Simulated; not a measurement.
# H: frozen-core PAW against all-electron methods

```
H
1.0
    -1.68314    1.68314    2.07906
     1.68314   -1.68314    2.07906
     1.68314    1.68314   -2.07906
H
2
Direct
  0.90986 0.90986 0.00000
  0.09014 0.09014 0.00000
```

Atom numbers follow the list: H1, H2.

Conventional cell: a = 3.366 Å, b = 3.366 Å, c = 4.158 Å, α = 90.00°, β = 90.00°, γ = 90.00°. Around H (atom 1) lie 1 H at 0.75 Å.

The cell is the one relaxed in the Materials Project (mp-632291), not relaxed further here; entries there can be hypothetical. The listed cell was then made from it by scaling, straining or moving an atom.

All numbers are computed: DFT, r2SCAN, PAW with the program's default frozen-core files, scalar-relativistic; DFT, r2SCAN, all-electron PAW with datasets made for the crystal, scalar-relativistic; DFT, r2SCAN, all-electron LAPW, scalar-relativistic.

For PAW: a Γ-centred 12×12×12 k mesh, Fermi–Dirac smearing of 0.01 eV, cutoff 500 eV, no spin polarisation; the PAW files were made with PBE, and the program remakes their frozen cores for this functional. The crystal-made all-electron datasets (AE datasets) take a cutoff of 1060 eV at this cell. LAPW targets a basis error of 0.5 meV/atom. The runs share mesh, smearing and spin set-up. Plane-wave (PAW) pressures include the program's estimate of the Pulay term.

Stress and pressure are positive in compression.

The change that made this cell: z strained by +1 % at fixed volume.

```csv
quantity,PAW,AE datasets,LAPW
pressure (GPa),-0.24,-0.25,-0.26
stress xx (GPa),0.20,0.19,0.19
stress zz (GPa),-1.12,-1.15,-1.14
"force on H1, z (eV/Å)",0.271,0.275,0.274
field gradient Vzz at H1 (10²¹ V/m²),?,?,–
```

Question: Fill in "PAW" for the row "field gradient Vzz at H1 (10²¹ V/m²)".

Answer: 3.13.

Question: Give the missing entry: row "field gradient Vzz at H1 (10²¹ V/m²)", column "AE datasets".

Answer: 3.05.

Run times: 3 timed runs behind this (inputs of 2 atoms) took 2.6 to 28 s of wall time each, on one thread (processor not recorded). The program was a development build.
